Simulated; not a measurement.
**CsO: all-electron results**

```yaml
crystal:
  lattice:
    - [-2.16100, 3.21500, 3.75850]
    - [2.16100, -3.21500, 3.75850]
    - [2.16100, 3.21500, -3.75850]
  atoms:
    - { symbol: Cs, position: [0.25000, 0.25000, 0.00000] }
    - { symbol: Cs, position: [0.75000, 0.75000, 0.00000] }
    - { symbol: O, position: [0.62000, 0.00000, 0.62000] }
    - { symbol: O, position: [0.38000, 0.00000, 0.38000] }
```

Atom numbers follow the list: Cs1, Cs2, O3, O4.

The cell is COD entry 9008991, as deposited and not checked against the literature; nothing was relaxed.

Spin–orbit coupling is left out, though it moves levels of the heavy atoms by tenths of an eV or more.

All numbers are computed: DFT, PBE, all-electron LAPW, scalar-relativistic; DFT, PBE, PAW with the program's default frozen-core files, scalar-relativistic.

For LAPW: a Γ-centred 8×8×8 k mesh, Fermi–Dirac smearing of 0.01 eV, basis error target 0.5 meV/atom, no spin polarisation. PAW takes a cutoff of 420 eV at this cell. The runs share mesh, smearing and spin set-up. Values come from LAPW unless marked.

| Property | Result |
| --- | --- |
| Band gap | 1.80 eV, indirect from Γ to the line Γ–Y0 (0.433, -0.433, 0.433) |
| Largest force | 0.656 eV/Å on O3 |
| Löwdin charges (with 0.34 e of the cell spilling out of the atomic basis, so their sizes and signs hang on that basis) | Cs1 0.90, O3 -0.73 e |
| Smallest direct gap on the path | 1.88 eV |
| Pressure at this cell | 0.61 GPa |
| Volume per atom | 176.2 bohr³ |

Problem. Bader charges (from the PAW run): what does the calculation give?

Solution. Cs1 +0.79, O3 -0.79 e.

Problem. Give the computed value. Stress xx, yy, zz (compression positive).

Solution. 0.91, -0.14, 1.07 GPa.

Cost: of two timed runs behind this (inputs of 4 atoms), the shorter needed 48 s of wall time and the longer 13 min, on one thread of Arm Neoverse V1. Launch command: `dft run input.yaml --threads 1 --pin off --max-ram 4096MiB --backend cpu --events-out ev --progress --plain --runs-dir out`. The hosts were shared with other jobs. The program was a development build.
